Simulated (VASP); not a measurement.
LuH2:

```
CELL_PARAMETERS angstrom
0.00000 2.51650 2.51650
2.51650 0.00000 2.51650
2.51650 2.51650 0.00000
ATOMIC_POSITIONS crystal
Lu 0.00000 0.00000 0.00000
H 0.75000 0.75000 0.75000
H 0.25000 0.25000 0.25000
```

```yaml
Program: VASP 6.6.1
Task: single point
Functional: PBE
Potentials_or_basis: VASP PAW PBE potentials, release 64 (Lu, H)
Cutoff: 520 eV
k_mesh: 9 × 9 × 9
Occupations: fermi-dirac, width 0.05 eV
Spin: no spin polarisation
```

On this cell: pressure -0.4 GPa; largest force zero by symmetry; band gap on the k mesh none (metal or under the smearing width).

The same run follows on a disturbed copy (atoms moved at random, drawn with an rms of 0.05 Å):

```
Lu H
1.0
     0.00000    2.51650    2.51650
     2.51650    0.00000    2.51650
     2.51650    2.51650    0.00000
Lu H
1 2
Direct
  0.99041 0.99416 0.01584
  0.75380 0.73408 0.77011
  0.23361 0.26464 0.24850
```

**Question.** What changes?

**Answer.** The energy (extrapolated to zero smearing) moves by +5.8 meV/atom; pressure -0.3 GPa; largest force 0.336 eV/Å; band gap on the k mesh none (metal or under the smearing width).

Forces on the atoms (eV/Å):
```
Lu   0.006 -0.058  0.139
H    0.066 -0.238  0.004
H   -0.071  0.296 -0.144
```

Stress tensor (GPa, compression positive):
```
-0.25 -0.47  1.75
-0.47 -0.33 -0.44
 1.75 -0.44 -0.27
```

Of two timed runs behind this (PBE single point; inputs of 3 atoms), the shorter needed 20 s of wall time and the longer 2.5 min, on one MPI rank of Intel Xeon Platinum 8559C (Emerald Rapids). Launch command: `mpirun -np 1 vasp_std > vasp.out`. The hosts were shared, so the times are rough.
